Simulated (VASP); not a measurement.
# HfS₂: convergence, G0W0 on PBE

HfS₂, P-3m1 (no. 164), 3 atoms in the cell. PBE, GW; PAW potentials Hf_sv_GW, S_GW (PBE set). VASP 6.6.1.

Wanted: quasiparticle gap at the zone centre within 0.1 eV; correction of the gap between the band edges on the mesh within 0.1 eV.

GW scheme: G0W0; Iterations: 1.

Correction of the gap between the band edges on the mesh: the quasiparticle gap less the starting one, each between the band edges on the mesh, wherever they lie.

POSCAR:
```
HfS2
1.0
    3.6396641800      0.0000000000      0.0000000000
   -1.8198320900      3.1520416411      0.0000000000
    0.0000000000      0.0000000000      6.0555624700
Hf S
1 2
Direct
    0.0000000000      0.0000000000      0.0000000000
    0.3333333333      0.6666666667      0.2360479500
    0.6666666667      0.3333333333      0.7639520500
```

The series start from Grid for exchange (PRECFOCK): Normal; Response cutoff (eV): 100; Band count (at most all that the basis holds): filled + 1.5 x plane waves under ENCUTGW; Orbital cutoff (eV): 350; k mesh: 3 3 2; Frequency points: 48; Groups of k points: 2. Each series keeps the choices made before it, and each single choice may use up half of a tolerance. Times cover all steps of a run.

## Grid for exchange (PRECFOCK)

| Grid for exchange (PRECFOCK) | Quasiparticle gap at the zone centre (eV) | Correction of the gap between the band edges on the mesh (eV) | Time (s) |
|---|---|---|---|
| Normal | 3.25 | 1.09 | 53 |
| Fast | 3.25 | 1.09 | 29 |
| Low | 3.25 | 1.09 | 32 |

Chosen: Fast, the fastest of those that stay within half of the tolerance.

## Response cutoff (eV)

| Response cutoff (eV) | Quasiparticle gap at the zone centre (eV) | Correction of the gap between the band edges on the mesh (eV) | Time (s) |
|---|---|---|---|
| 50 | 3.12 | 0.94 | 19 |
| 75 | 3.18 | 1.01 | 22 |
| 100 | 3.25 | 1.09 | 29 |
| 130 | 3.31 | 1.15 | 39 |
| 160 | 3.35 | 1.19 | 54 |
| 200 | 3.37 | 1.22 | 108 |
| 250 (reference) | 3.39 | 1.24 | 211 |

Chosen: 200, the loosest value from which every tighter one stays within half of the tolerance.

## Band count (at most all that the basis holds)

| Band count (at most all that the basis holds) | Quasiparticle gap at the zone centre (eV) | Correction of the gap between the band edges on the mesh (eV) | Time (s) |
|---|---|---|---|
| filled + 0.15 x plane waves under ENCUTGW | 3.37 | 1.17 | 34 |
| filled + 0.3 x plane waves under ENCUTGW | 3.38 | 1.19 | 42 |
| filled + 0.6 x plane waves under ENCUTGW | 3.39 | 1.23 | 62 |
| filled + 1.0 x plane waves under ENCUTGW | 3.38 | 1.23 | 86 |
| filled + 1.5 x plane waves under ENCUTGW | 3.37 | 1.22 | 108 |
| filled + 2.0 x plane waves under ENCUTGW (reference) | 3.37 | 1.22 | 128 |

Chosen: filled + 0.3 x plane waves under ENCUTGW.

## Orbital cutoff (eV)

| Orbital cutoff (eV) | Quasiparticle gap at the zone centre (eV) | Correction of the gap between the band edges on the mesh (eV) | Time (s) |
|---|---|---|---|
| 300 | 3.38 | 1.19 | 34 |
| 350 | 3.38 | 1.19 | 42 |
| 450 | 3.38 | 1.19 | 46 |
| 550 (reference) | 3.38 | 1.19 | 49 |

Chosen: 300.

## k mesh

| k mesh | Quasiparticle gap at the zone centre (eV) | Correction of the gap between the band edges on the mesh (eV) | Time (s) |
|---|---|---|---|
| 2 2 1 | 2.92 | 0.90 | 15 |
| 3 3 2 | 3.38 | 1.19 | 34 |
| 4 4 2 (reference) | 3.41 | 1.18 | 56 |

Chosen: 3 3 2.

## Frequency points

| Frequency points | Quasiparticle gap at the zone centre (eV) | Correction of the gap between the band edges on the mesh (eV) | Time (s) |
|---|---|---|---|
| 8 | 3.58 | 1.36 | 48 |
| 16 | 3.60 | 1.38 | 70 |
| 32 | 3.49 | 1.29 | 26 |
| 48 | 3.38 | 1.19 | 34 |
| 72 | 3.23 | 1.06 | 34 |
| 96 (reference) | 3.17 | 1.00 | 38 |

Chosen: 96; the next looser run is off by more than half of the tolerance, so convergence isn't shown beyond this value.

## Groups of k points

| Groups of k points | Quasiparticle gap at the zone centre (eV) | Correction of the gap between the band edges on the mesh (eV) | Time (s) |
|---|---|---|---|
| 2 | 3.17 | 1.00 | 38 |
| 4 | 3.17 | 1.00 | 44 |

Chosen: 2; no other choice that stays within half of the tolerance saves 30 % of the time.

Also changed on the way: bands in all (NBANDS): 144.

A joint check of all choices isn't shown.

## The input

INCAR.step1:
```
PREC     = Accurate       # precision mode
ENCUT    = 300            # plane-wave cutoff, eV
ISMEAR   = 0              # smearing method
SIGMA    = 0.05           # smearing width, eV
LASPH    = T              # aspherical terms in the spheres
LREAL    = F              # projectors in reciprocal space
GGA      = PE             # functional
ALGO     = Normal         # electronic algorithm
EDIFF    = 1E-8           # SCF threshold, eV
NELM     = 150            # most SCF steps
LWAVE    = T              # write WAVECAR
LCHARG   = F              # write CHGCAR
KPAR     = 2             
```

INCAR.step2, as INCAR.step1 but for:
```
- ALGO = Normal
- NELM = 150
+ ALGO = Exact
+ NELM = 1
+ ISTART = 1
+ NBANDS = 144
+ LOPTICS = T
```

INCAR.step3, as INCAR.step2 but for:
```
- ALGO = Exact
- NELM = 1
- EDIFF = 1E-8
- LWAVE = T
- LOPTICS = T
+ ALGO = EVGW0
+ NBANDSGW = 16
+ ENCUTGW = 200
+ NOMEGA = 96
+ PRECFOCK = Fast
+ LWAVE = F
+ NELMGW = 1
```

KPOINTS:
```
k-points
0
Gamma
  3 3 2
```

Commands (each step's output is kept before the next begins):
```
cat potpaw_PBE.64/Hf_sv_GW/POTCAR potpaw_PBE.64/S_GW/POTCAR > POTCAR
cp INCAR.step1 INCAR
mpirun -np 4 vasp_std > vasp.out
cp INCAR.step2 INCAR
mpirun -np 4 vasp_std > vasp.out
cp INCAR.step3 INCAR
mpirun -np 4 vasp_std > vasp.out
```

Limits: spin-orbit coupling is left out, which changes the gap somewhat with Hf; the sum over empty states is short: their number is 0.3 times that of the plane waves under the response cutoff; odd meshes miss points of the zone boundary, so the band edges on them can be other ones than on even meshes.

The chosen input took VASP 6.6.1 38 s on 4 cores (Intel Xeon 6975P-C (Granite Rapids)), a shared host.
